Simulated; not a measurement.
# Fixed-spin-moment curve of CrN, part 2 of 2

Aim: map the free energy of CrN against its total moment. A free run comes first, then runs with N↑ − N↓ held fixed. We look at CrN: its deposited structure (space group Fm-3m), with 2 atoms per cell. Source: COD entry 1008956.

DFT PBE, PAW, plane waves, scalar-relativistic. The steps go on from the part before.

## 8. Total moment fixed at 0.48 μB

input.yaml

```yaml
crystal:
  lattice:
    - [0.0, 2.074, 2.074]
    - [2.074, 0.0, 2.074]
    - [2.074, 2.074, 0.0]
  atoms:
    - { symbol: Cr, position: [0.0, 0.0, 0.0], spin: 0.48 }
    - { symbol: "N", position: [0.5, 0.5, 0.5] }
magnetization:
  spin_polarized: true
  initial_magnetization: 0.48
  spin_locking: { lock_magnetization: hard }
hamiltonian:
  xc: pbe
  pseudopotentials: { kind: paw }
basis:
  ecutwfc: 420
kpoints:
  mp_grid: { grid: [8, 8, 8] }
scf:
  occupations: { method: fermi_dirac, width: 0.02 }
  lower_state_search: "off"
  max_iter: 150
output:
  forces: true
  stress: true
```

Output, shortened:

```text
[... 23 lines as in an earlier run ...]
Starting moments: Σ|m| = 0.48 μB on 1 of 2 sites
[... 2 lines as in an earlier run ...]
SCF iter   1: F=—  HF=-3763.427186 eV  |F-HF|=—  |Δ(HF+E_count)|=         —  Δρ=1.00e-1 (↑1.00e-1 ↓9.64e-2)  dr2=7.47e0  dr2_m=3.87e-3  M=0.480 μB ∫|m|=0.481 μB  β_m=0.30  ethr=3.10e-3  ⟨swp⟩=3.3  Hψ=3442  notcnv=0
[...]
SCF iter  10: F=-3762.130153 eV  HF=-3762.130153 eV  |F-HF|=9.87e-11  |Δ(HF+E_count)|=   2.26e-8  Δρ=2.50e-6 (↑2.50e-6 ↓1.93e-6)  dr2=2.51e-10  dr2_m=7.44e-10  M=0.480 μB ∫|m|=0.570 μB  ethr=1.66e-10  ⟨swp⟩=1.9  Hψ=2535  notcnv=0
[...]
SCF converged after 10 iterations
[... 1 line as in an earlier run ...]
Magnetization: 0.4800 μB (9.7400 up, 9.2600 down)
Absolute magnetization: 0.5700 μB (∫|ρ↑−ρ↓|, with the PAW one-centre terms)
Spin contamination: 0.0047 ħ² per cell (⟨S²⟩ above its minimum at these occupations)
Per-site moments (μB) at R_I (Å): [(0.4623547655151025, 0.855525), (-0.04188745640213957, 0.855525)]
Free energy (F): -3762.130153 eV
[...]
E sigma→0 (E₀):  -3762.127871 eV
Entropy (-TS):   -0.004563 eV (-2.282 meV/atom)
Fermi energy:    17.300692 (↑ 17.200322, ↓ 17.401062) eV
[...]
--- Forces (eV/Å), atoms counted from 1 ---
  atom   1  Cr    -0.00000000     0.00000000    -0.00000000
  atom   2  N      0.00000000    -0.00000000    -0.00000000
[...]
--- Stress (GPa, compression-positive) ---
      -20.114082       0.000000      -0.000000
        0.000000     -20.114082      -0.000000
        0.000000       0.000000     -20.114082
  P = ⅓ Tr σ = -20.1141 GPa (-201.141 kbar)
```

Run time: 0.92 s. Hardware: 2 threads of an x86-64 CPU, shared host; peak memory 0.33 GiB.

Moments: Cr1 0.46 μB; total 0.48 μB per cell; the free energy is 295 meV per cell above that of step 2.

## 9. Total moment fixed at 1.45 μB

Edit input.yaml of step 8 so:

```diff
@@ -6,3 +6,3 @@
   atoms:
-    - { symbol: Cr, position: [0.0, 0.0, 0.0], spin: 0.48 }
+    - { symbol: Cr, position: [0.0, 0.0, 0.0], spin: 1.45 }
     - { symbol: "N", position: [0.5, 0.5, 0.5] }
@@ -10,3 +10,3 @@
   spin_polarized: true
-  initial_magnetization: 0.48
+  initial_magnetization: 1.45
   spin_locking: { lock_magnetization: hard }
```

Output, shortened:

```text
[... 23 lines as in an earlier run ...]
Starting moments: Σ|m| = 1.45 μB on 1 of 2 sites
[... 2 lines as in an earlier run ...]
SCF iter   1: F=—  HF=-3763.420014 eV  |F-HF|=—  |Δ(HF+E_count)|=         —  Δρ=1.03e-1 (↑1.03e-1 ↓8.74e-2)  dr2=6.87e0  dr2_m=4.61e-2  M=1.450 μB ∫|m|=1.450 μB  β_m=0.30  ethr=3.10e-3  ⟨swp⟩=3.4  Hψ=3677  notcnv=0
[...]
SCF iter  10: F=-3762.308151 eV  HF=-3762.308151 eV  |F-HF|=4.73e-10  |Δ(HF+E_count)|=   1.57e-9  Δρ=1.64e-6 (↑6.76e-7 ↓1.64e-6)  dr2=6.69e-10  dr2_m=1.03e-10  M=1.450 μB ∫|m|=1.614 μB  ethr=4.94e-10  ⟨swp⟩=2.0  Hψ=2560  notcnv=0
[...]
SCF converged after 10 iterations
[... 1 line as in an earlier run ...]
Magnetization: 1.4500 μB (10.2250 up, 8.7750 down)
Absolute magnetization: 1.6142 μB (∫|ρ↑−ρ↓|, with the PAW one-centre terms)
Spin contamination: 0.0232 ħ² per cell (⟨S²⟩ above its minimum at these occupations)
Per-site moments (μB) at R_I (Å): [(1.3379968118244954, 0.855525), (-0.07702140738013684, 0.855525)]
Free energy (F): -3762.308151 eV
[...]
E sigma→0 (E₀):  -3762.307325 eV
Entropy (-TS):   -0.001652 eV (-0.826 meV/atom)
Fermi energy:    17.342335 (↑ 17.199977, ↓ 17.484694) eV
[... 15 lines left out: energy terms ...]
--- Forces (eV/Å), atoms counted from 1 ---
  atom   1  Cr    -0.00000000     0.00000000    -0.00000000
  atom   2  N      0.00000000     0.00000000    -0.00000000
[...]
--- Stress (GPa, compression-positive) ---
      -14.577721      -0.000000       0.000000
       -0.000000     -14.577721       0.000000
       -0.000000       0.000000     -14.577721
  P = ⅓ Tr σ = -14.5777 GPa (-145.777 kbar)
```

Run time: 1 s. Hardware: 2 threads of an x86-64 CPU, shared host; peak memory 0.33 GiB.

Site moments Cr1 1.34 μB, total 1.45 μB; the free energy is 117 meV per cell above that of step 2.

## 10. Total moment fixed at 2.42 μB

Edit input.yaml of step 9 so:

```diff
@@ -6,3 +6,3 @@
   atoms:
-    - { symbol: Cr, position: [0.0, 0.0, 0.0], spin: 1.45 }
+    - { symbol: Cr, position: [0.0, 0.0, 0.0], spin: 2.42 }
     - { symbol: "N", position: [0.5, 0.5, 0.5] }
@@ -10,3 +10,3 @@
   spin_polarized: true
-  initial_magnetization: 1.45
+  initial_magnetization: 2.42
   spin_locking: { lock_magnetization: hard }
```

Output, shortened:

```text
[... 23 lines as in an earlier run ...]
Starting moments: Σ|m| = 2.42 μB on 1 of 2 sites
[... 2 lines as in an earlier run ...]
SCF iter   1: F=—  HF=-3763.189285 eV  |F-HF|=—  |Δ(HF+E_count)|=         —  Δρ=1.08e-1 (↑1.08e-1 ↓7.32e-2)  dr2=5.89e0  dr2_m=1.72e-1  M=2.420 μB ∫|m|=2.420 μB  β_m=0.30  ethr=3.10e-3  ⟨swp⟩=3.4  Hψ=3679  notcnv=0
[...]
SCF iter  10: F=-3762.422479 eV  HF=-3762.422479 eV  |F-HF|=3.59e-11  |Δ(HF+E_count)|=   1.51e-9  Δρ=1.69e-6 (↑1.69e-6 ↓9.70e-7)  dr2=1.89e-10  dr2_m=2.37e-10  M=2.420 μB ∫|m|=2.495 μB  ethr=2.24e-10  ⟨swp⟩=1.9  Hψ=2260  notcnv=0
[...]
SCF converged after 10 iterations
[... 1 line as in an earlier run ...]
an eigenvalue changed by more than its tolerance at an iteration that met the thresholds in force, so the SCF went on 1 time: the last check found none over its tolerance
Magnetization: 2.4200 μB (10.7100 up, 8.2900 down)
Absolute magnetization: 2.4947 μB (∫|ρ↑−ρ↓|, with the PAW one-centre terms)
Spin contamination: 0.0275 ħ² per cell (⟨S²⟩ above its minimum at these occupations)
Per-site moments (μB) at R_I (Å): [(2.0965288006607894, 0.855525), (-0.030639657180774688, 0.855525)]
Free energy (F): -3762.422479 eV
[...]
E sigma→0 (E₀):  -3762.419499 eV
Entropy (-TS):   -0.005960 eV (-2.980 meV/atom)
Fermi energy:    17.231636 (↑ 17.193422, ↓ 17.269850) eV
[... 15 lines left out: energy terms ...]
--- Forces (eV/Å), atoms counted from 1 ---
  atom   1  Cr    -0.00000000     0.00000000     0.00000000
  atom   2  N      0.00000000     0.00000000    -0.00000000
[...]
--- Stress (GPa, compression-positive) ---
       -1.157478       0.000000      -0.000000
       -0.000000      -1.157478       0.000000
       -0.000000      -0.000000      -1.157478
  P = ⅓ Tr σ = -1.1575 GPa (-11.575 kbar)
```

It took 0.94 s on 2 threads of an x86-64 CPU, shared host; peak memory 0.33 GiB.

Site moments Cr1 2.10 μB, total 2.42 μB; the free energy is 3 meV per cell above that of step 2.

## 11. Total moment fixed at 3.39 μB

Edit input.yaml of step 10 so:

```diff
@@ -6,3 +6,3 @@
   atoms:
-    - { symbol: Cr, position: [0.0, 0.0, 0.0], spin: 2.42 }
+    - { symbol: Cr, position: [0.0, 0.0, 0.0], spin: 3.39 }
     - { symbol: "N", position: [0.5, 0.5, 0.5] }
@@ -10,3 +10,3 @@
   spin_polarized: true
-  initial_magnetization: 2.42
+  initial_magnetization: 3.39
   spin_locking: { lock_magnetization: hard }
```

Output, shortened:

```text
[... 23 lines as in an earlier run ...]
Starting moments: Σ|m| = 3.39 μB on 1 of 2 sites
[... 2 lines as in an earlier run ...]
SCF iter   1: F=—  HF=-3761.790112 eV  |F-HF|=—  |Δ(HF+E_count)|=         —  Δρ=1.10e-1 (↑1.10e-1 ↓4.74e-2)  dr2=3.10e0  dr2_m=5.21e-1  M=3.390 μB ∫|m|=3.390 μB  β_m=0.30  ethr=3.10e-3  ⟨swp⟩=3.6  Hψ=3845  notcnv=0
[...]
SCF iter   9: F=-3761.679974 eV  HF=-3761.679974 eV  |F-HF|=5.77e-10  |Δ(HF+E_count)|=   8.46e-8  Δρ=3.49e-6 (↑3.24e-6 ↓3.49e-6)  dr2=2.12e-9  dr2_m=1.33e-9  M=3.390 μB ∫|m|=3.390 μB  ethr=5.26e-10  ⟨swp⟩=3.1  Hψ=2275  notcnv=0
[...]
SCF converged after 9 iterations
[... 1 line as in an earlier run ...]
Magnetization: 3.3900 μB (11.1950 up, 7.8050 down)
Absolute magnetization: 3.3900 μB (∫|ρ↑−ρ↓|, with the PAW one-centre terms)
Spin contamination: 0.0124 ħ² per cell (⟨S²⟩ above its minimum at these occupations)
Per-site moments (μB) at R_I (Å): [(2.5848113968822872, 0.855525), (0.24252145876697329, 0.855525)]
Free energy (F): -3761.679974 eV
[...]
E sigma→0 (E₀):  -3761.678866 eV
Entropy (-TS):   -0.002215 eV (-1.108 meV/atom)
Fermi energy:    16.074762 (↑ 17.937075, ↓ 14.212449) eV
[... 15 lines left out: energy terms ...]
--- Forces (eV/Å), atoms counted from 1 ---
  atom   1  Cr    -0.00000000     0.00000000     0.00000000
  atom   2  N      0.00000000    -0.00000000     0.00000000
[...]
--- Stress (GPa, compression-positive) ---
       20.253058      -0.000000      -0.000000
        0.000000      20.253058      -0.000000
       -0.000000      -0.000000      20.253058
  P = ⅓ Tr σ = 20.2531 GPa (202.531 kbar)
```

Run time: 0.87 s. Hardware: 2 threads of an x86-64 CPU, shared host; peak memory 0.33 GiB.

Moments: Cr1 2.58, N2 0.24 μB; total 3.39 μB per cell; the free energy is 745 meV per cell above that of step 2.

## 12. Usual moment scaled by 0.1, free total moment

input.yaml

```yaml
crystal:
  lattice:
    - [0.0, 2.074, 2.074]
    - [2.074, 0.0, 2.074]
    - [2.074, 2.074, 0.0]
  atoms:
    - { symbol: Cr, position: [0.0, 0.0, 0.0], spin: 0.3 }
    - { symbol: "N", position: [0.5, 0.5, 0.5] }
magnetization:
  spin_polarized: true
hamiltonian:
  xc: pbe
  pseudopotentials: { kind: paw }
basis:
  ecutwfc: 420
kpoints:
  mp_grid: { grid: [8, 8, 8] }
scf:
  occupations: { method: fermi_dirac, width: 0.02 }
  lower_state_search: "off"
output:
  forces: true
  stress: true
```

Output, shortened:

```text
[... 22 lines as in an earlier run ...]
Starting moments: Σ|m| = 0.3 μB on 1 of 2 sites
[... 2 lines as in an earlier run ...]
SCF iter   1: F=—  HF=-3763.427693 eV  |F-HF|=—  |Δ(HF+E_count)|=         —  Δρ=9.94e-2 (↑9.81e-2 ↓9.94e-2)  dr2=7.52e0  dr2_m=1.18e-3  M=0.334 μB ∫|m|=0.334 μB  β_m=1.00  ethr=3.10e-3  ⟨swp⟩=3.3  Hψ=3436  notcnv=0
[...]
spin-set hold released at iteration 8 (site moments contracting): the magnetisation degrees of freedom join the quasi-Newton model from the next iteration; the mixer history was flushed
[...]
SCF iter  20: F=-3762.425039 eV  HF=-3762.425039 eV  |F-HF|=2.21e-9  |Δ(HF+E_count)|=   1.01e-7  Δρ=8.86e-6 (↑8.86e-6 ↓6.60e-6)  dr2=9.28e-10  dr2_m=9.71e-9  M=2.496 μB ∫|m|=2.557 μB  ethr=1.59e-10  ⟨swp⟩=3.1  Hψ=2175  notcnv=0
[...]
SCF converged after 20 iterations
Magnetization: 2.4960 μB (10.7480 up, 8.2520 down)
Absolute magnetization: 2.5569 μB (∫|ρ↑−ρ↓|, with the PAW one-centre terms)
Spin contamination: 0.0261 ħ² per cell (⟨S²⟩ above its minimum at these occupations)
Per-site moments (μB) at R_I (Å): [(2.149894305617265, 0.855525), (-0.023027041946040414, 0.855525)]
Free energy (F): -3762.425039 eV
[...]
E sigma→0 (E₀):  -3762.422433 eV
Entropy (-TS):   -0.005212 eV (-2.606 meV/atom)
Fermi energy:    17.190237 eV
[... 15 lines left out: energy terms ...]
--- Forces (eV/Å), atoms counted from 1 ---
  atom   1  Cr    -0.00000000     0.00000000    -0.00000000
  atom   2  N      0.00000000    -0.00000000     0.00000000
[...]
--- Stress (GPa, compression-positive) ---
        0.219516      -0.000000      -0.000000
        0.000000       0.219516       0.000000
        0.000000       0.000000       0.219516
  P = ⅓ Tr σ = 0.2195 GPa (2.195 kbar)
```

It took 1.4 s on 2 threads of an x86-64 CPU, shared host; peak memory 0.32 GiB.

Site moments Cr1 2.15 μB, total 2.50 μB; the free energy is that of step 2 within 0.5 meV.

## 13. All fixed-moment runs in order of M

```
M (μB/cell)  above lowest (meV/cell)  moments of Cr1 N2 (μB)  pressure (GPa)
       0.00                      324               0.00 0.00           -20.7
       0.48                      295              0.46 -0.04           -20.1
       0.97                      212              0.91 -0.07           -18.1
       1.45                      117              1.34 -0.08           -14.6
       1.94                       51              1.74 -0.07            -8.5
       2.42                        3              2.10 -0.03            -1.2
       2.90                       73               2.41 0.03             8.9
       3.39                      745               2.58 0.24            20.3
       3.87                     1780               2.76 0.45            34.5
```

The 11 runs of this session took 13 s in all, from 0.65 s to 2.2 s each.

M (μB), meV per cell and a bar:
```
     0.00        324 #####
     0.48        295 #####
     0.97        212 ####
     1.45        117 ##
     1.94         51 #
     2.42          3 
     2.90         73 #
     3.39        745 #############
     3.87       1780 ##############################
```

## 14. Results

The summary covers parts 1 to 2.

```
                                                      quantity                                    value
                                       lowest fixed-moment run  M = 2.42 μB, 3 meV above the lowest run
                                              free runs end at         2.50 μB (0 meV), 2.50 μB (0 meV)
cost of M = 0 (from this start; opposed moments can cost less)                         324 meV per cell
                                         cost of the largest M             1780 meV per cell at 3.87 μB
```

**Reading.** The curve is lowest at its point M = 2.42 μB. The free SCF ends at 2.50 μB, and no fixed run lies below it. The cell holds one magnetic atom, so antiferromagnetic orders are not tested, and they may be the real ground state.
